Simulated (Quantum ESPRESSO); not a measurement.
# SiC (Moissanite) (P6_3mc) in Quantum ESPRESSO: a series of runs, part 2 of 2

Quantum ESPRESSO 7.5. The steps go on from the part before.

## (5) Single point, PBE+D3M (atoms moved at random, drawn with an rms of 0.15 Å)

pw.in reads:

```
&CONTROL
  calculation = 'scf'
  prefix = 'pwscf'
  outdir = './tmp'
  pseudo_dir = './pseudo'
  tprnfor = .true.
  tstress = .true.
  disk_io = 'low'
/
&SYSTEM
  ibrav = 0
  nat = 4
  ntyp = 2
  ecutwfc = 45
  ecutrho = 360
  nbnd = 14
  occupations = 'smearing'
  smearing = 'fd'
  degauss = 0.00367493
  vdw_corr = 'grimme-d3'
  dftd3_version = 5
/
&ELECTRONS
  conv_thr = 8d-10
  electron_maxstep = 120
  mixing_beta = 0.5
/
ATOMIC_SPECIES
Si    28.0850 si_pbe_v1.uspp.F.UPF
C     12.0110 c_pbe_v1.2.uspp.F.UPF
CELL_PARAMETERS angstrom
   3.0760000000    0.0000000000    0.0000000000
  -1.5380000000    2.6638941420    0.0000000000
   0.0000000000    0.0000000000    5.0480000000
ATOMIC_POSITIONS crystal
Si     0.6773550000    0.3758780000    0.5179370000
Si     0.3005150000    0.6106130000   -0.0010370000
C      0.7224550000    0.4113500000    0.8866210000
C      0.2704930000    0.6750570000    0.3910290000
K_POINTS automatic
10 10 5 0 0 0
```

pp_density.in reads:

```
&INPUTPP
  prefix = 'pwscf'
  outdir = './tmp'
  filplot = 'density.dat'
  plot_num = 0
/
&PLOT
  nfile = 1
  filepp(1) = 'density.dat'
  iflag = 3
  output_format = 6
  fileout = 'density.cube'
/
```

pp_potential.in reads:

```
&INPUTPP
  prefix = 'pwscf'
  outdir = './tmp'
  filplot = 'potential.dat'
  plot_num = 11
/
&PLOT
  nfile = 1
  filepp(1) = 'potential.dat'
  iflag = 3
  output_format = 6
  fileout = 'potential.cube'
/
```

Potentials or basis: GBRV 1.5 PBE.

Command:

```bash
$ OMP_NUM_THREADS=1 pw.x -in pw.in > pw.out
$ OMP_NUM_THREADS=1 pp.x -in pp_density.in > pp_density.out
$ OMP_NUM_THREADS=1 pp.x -in pp_potential.in > pp_potential.out
```

It took 67 s on 1 thread of Arm Neoverse V2, shared host; peak memory 0.23 GiB.

It converged, with:

```yaml
Free_energy: -576.3541 eV
Pressure: -4.7 GPa
Largest_force: 5.690 eV/Å
Band_gap_on_the_k_mesh: 1.67 eV, indirect (least direct gap 3.23 eV)
```

Forces in eV/Å, atoms in the order of the input:
```
Si  -3.525 -2.053 -0.219
Si   2.346  3.919  3.393
C   -3.130 -3.650 -1.784
C    4.309  1.784 -1.391
```

Stress tensor (GPa, compression positive):
```
 12.12  12.11  -0.39
 12.11 -14.16  -1.70
 -0.39  -1.70 -12.17
```

Levels at points of the mesh, in eV from the valence-band top:
| k point | band 5 | band 6 | band 7 | band 8 | band 9 | band 10 | band 11 | band 12 |
| --- | --- | --- | --- | --- | --- | --- | --- | --- |
| (0.00, 0.00, 0.00) | -1.54 | -0.63 | -0.52 | 0.00 | 3.80 | 5.41 | 6.07 | 6.62 |
| (0.00, -0.50, 0.00) | -6.01 | -4.69 | -2.91 | -2.26 | 1.96 | 2.83 | 5.41 | 6.45 |
| (0.50, -0.50, 0.00) | -5.98 | -3.90 | -3.39 | -1.70 | 1.94 | 3.14 | 5.48 | 6.93 |
| (-0.50, 0.00, 0.00) | -5.38 | -4.69 | -3.41 | -1.24 | 1.98 | 4.56 | 6.71 | 7.15 |

Caveat: an odd mesh through Γ misses points on the zone boundary, where band edges often lie.

## (6) Single point, revPBE, spin-orbit coupling, no magnetisation

run.py reads:

```python
import numpy as np
from ase.calculators.espresso import Espresso, EspressoProfile
from ase.io import read

atoms = read('SiC.cif')

input_data = {
    'control': {'calculation': 'scf', 'prefix': 'pwscf', 'outdir': './tmp', 'tprnfor': True, 'tstress': True, 'disk_io': 'nowf', 'verbosity': 'high'},
    'system': {'ecutwfc': 82.0, 'nbnd': 28, 'input_dft': 'revpbe', 'occupations': 'tetrahedra', 'noncolin': True, 'lspinorb': True},
    'electrons': {'conv_thr': 8e-10, 'electron_maxstep': 120, 'mixing_beta': 0.5},
}
pseudopotentials = {'C': 'C.upf', 'Si': 'Si.upf'}
profile = EspressoProfile(command='pw.x', pseudo_dir='pseudo')
dft = Espresso(profile=profile, input_data=input_data, pseudopotentials=pseudopotentials, kpts=(10, 10, 5), koffset=(0, 0, 0))
atoms.calc = dft

print(f'energy {atoms.get_potential_energy():.8f} eV')
print('forces (eV/A)')
print(np.round(atoms.get_forces(), 6))
print('stress (eV/A^3, Voigt)')
print(np.round(atoms.get_stress(), 8))
print(f'Fermi level {dft.get_fermi_level():.4f} eV')
```

SiC.cif reads:

```cif
data_SiC
_cell_length_a 3.07600000
_cell_length_b 3.07600000
_cell_length_c 5.04800000
_cell_angle_alpha 90.00000000
_cell_angle_beta 90.00000000
_cell_angle_gamma 120.00000000
_space_group_name_H-M_alt 'P1'
_space_group_name_Hall 'P 1'
_space_group_IT_number 1
loop_
_space_group_symop_operation_xyz
'x,y,z'
loop_
_atom_site_label
_atom_site_type_symbol
_atom_site_symmetry_multiplicity
_atom_site_Wyckoff_symbol
_atom_site_fract_x
_atom_site_fract_y
_atom_site_fract_z
_atom_site_occupancy
Si1 Si 1 a 0.6666666667 0.3333333333 0.5000000000 1
Si2 Si 1 a 0.3333333333 0.6666666667 0.0000000000 1
C1 C 1 a 0.6666666667 0.3333333333 0.8850000000 1
C2 C 1 a 0.3333333333 0.6666666667 0.3850000000 1
```

Potentials or basis: PseudoDojo 0.4 FR PBEsol stringent.

Command:

```bash
$ OMP_NUM_THREADS=1 python run.py
```

Run time: 100 s. Hardware: 1 thread of Intel Xeon Platinum 8375C at 2.90GHz (Ice Lake), shared host; peak memory 0.24 GiB.

The run converged. Its results:

```yaml
Free_energy: -559.5558 eV
Pressure: 3.3 GPa
Largest_force: 0.756 eV/Å
Band_gap_on_the_k_mesh: 2.56 eV, indirect (least direct gap 4.14 eV)
```

Forces on the atoms (eV/Å):
```
Si   0.000  0.000  0.756
Si   0.000  0.000  0.756
C    0.000  0.000 -0.756
C    0.000  0.000 -0.756
```

Stress tensor (GPa, compression positive):
```
4.89 0.00 0.00
0.00 4.89 0.00
0.00 0.00 0.17
```

Levels at points of the mesh, in eV from the valence-band top:
```tsv
k point	band 12	band 13	band 14	band 15	band 16	band 17	band 18	band 19	band 20	band 21
(0.00, 0.00, 0.00)	-0.28	-0.27	-0.27	0.00	0.00	4.66	4.66	6.09	6.09	6.48
(0.00, -0.50, 0.00)	-3.54	-3.24	-3.24	-1.49	-1.49	2.65	2.65	4.24	4.24	6.79
```

Caveat: the potentials were made for another functional, which shifts forces and pressure; an odd mesh through Γ misses points on the zone boundary, where band edges often lie. A hybrid or GW would open this gap; revPBE tends to underestimate it.

## (7) Relaxation of the atoms, TASK

pw.in reads:

```
&CONTROL
  calculation = 'relax'
  prefix = 'pwscf'
  outdir = './tmp'
  pseudo_dir = './pseudo'
  tprnfor = .true.
  disk_io = 'low'
  nstep = 40
  forc_conv_thr = 0.0004
  etot_conv_thr = 1d-05
/
&SYSTEM
  ibrav = 0
  nat = 4
  ntyp = 2
  ecutwfc = 70
  nbnd = 14
  input_dft = 'XC-000I-012L-000I-000I-707L-000I'
  occupations = 'smearing'
  smearing = 'fd'
  degauss = 0.00183747
/
&ELECTRONS
  conv_thr = 1d-08
  electron_maxstep = 120
  mixing_beta = 0.5
/
&IONS
  ion_dynamics = 'bfgs'
/
ATOMIC_SPECIES
Si    28.0850 Si_ONCV_PBE-1.2.upf
C     12.0110 C_ONCV_PBE-1.2.upf
CELL_PARAMETERS angstrom
   3.0760000000    0.0000000000    0.0000000000
  -1.5380000000    2.6638941420    0.0000000000
   0.0000000000    0.0000000000    5.0480000000
ATOMIC_POSITIONS crystal
Si     0.6666666667    0.3333333333    0.5000000000
Si     0.3333333333    0.6666666667    0.0000000000
C      0.6666666667    0.3333333333    0.8850000000
C      0.3333333333    0.6666666667    0.3850000000
K_POINTS automatic
10 10 5 0 0 0
```

Potentials or basis: SG15 PBE 1.2.

Command:

```bash
$ OMP_NUM_THREADS=1 pw.x -in pw.in > pw.out
```

Wall time 1.7 min (1 thread of Intel Xeon Platinum 8375C at 2.90GHz (Ice Lake), shared host); peak memory 0.08 GiB.

The run converged, but a check on its numbers failed (symmetry, net force, bounds or a known fault of this set-up), so they aren't taken as properties of the crystal.

Caveat: the potentials were made for another functional, which shifts forces and pressure; the cutoff is too short for stress, so the log's stress isn't used; with symmetry on, this program's meta-GGA energies come out too high by up to tenths of an eV an atom and by a volume-dependent amount, so energies, forces, stress and fitted or relaxed cells aren't listed; an odd mesh through Γ misses points on the zone boundary, where band edges often lie.

## (8) The runs side by side

| task | level | potentials or basis | spin | cell | k mesh | cutoff (eV) | smearing | rVV10 parameter b | SCF threshold | most ionic steps | forc conv thr | etot conv thr | other keys | gap on the mesh (eV) | pressure (GPa) | largest force (eV/Å) |
| --- | --- | --- | --- | --- | --- | --- | --- | --- | --- | --- | --- | --- | --- | --- | --- | --- |
| relaxation of cell and atoms | rPW86PBE+rVV10 | SSSP 1.3 efficiency PBE | off | relaxed to 50 kbar from: atoms moved at random, drawn with an rms of 0.05 Å | 7 × 7 × 4 | 748 | methfessel-paxton 0.2 eV | 6.3 | 8e-10 Ry | 40 | 0.0004 Ry/bohr | 1e-05 Ry | press = 50; mixing_mode = TF | 2.75 | 5.0 | - |
| single point | r2SCAN | SG15 PBE 1.2 | off | volume scaled by 1.04 | 10 × 10 × 5 | 952 | fermi-dirac 0.025 eV | - | 1e-08 Ry | - | - | - | - | 2.88 | - | - |
| single point | PBE+rVV10 | PseudoDojo 0.5 SR PBE stringent | off | cell strained at random at fixed volume | 10 × 10 × 5 | 1674 | fermi-dirac 0.1 eV | 6.3 | 8e-10 Ry | - | - | - | verbose = yes; nosym = yes; ecut_scale = 1.5 | 2.07 | 2.3 | 0.79 |
| single point | PBE+D3M | GBRV 1.5 PBE | off | atoms moved at random, drawn with an rms of 0.15 Å | 10 × 10 × 5 | 612 | fermi-dirac 0.05 eV | - | 8e-10 Ry | - | - | - | - | 1.67 | -4.7 | 5.69 |
| single point | revPBE | PseudoDojo 0.4 FR PBEsol stringent | SOC, no magnetisation | as given | 10 × 10 × 5 | 1116 | tetrahedra | - | 8e-10 Ry | - | - | - | smearing = tetrahedra; width = left out; verbose = yes | 2.56 | 3.3 | 0.76 |

Caveats: an odd mesh through Γ misses points on the zone boundary, where band edges often lie; the potentials were made for another functional, which shifts forces and pressure (some runs); this smearing can shift energies of a crystal with a gap (some runs); with symmetry on, this program's meta-GGA energies come out too high by up to tenths of an eV an atom and by a volume-dependent amount, so energies, forces, stress and fitted or relaxed cells aren't listed (some runs); rVV10's parameter b was fitted to another functional (some runs).

Total energies depend on the potentials used, so only differences within one code and one set of settings carry meaning.
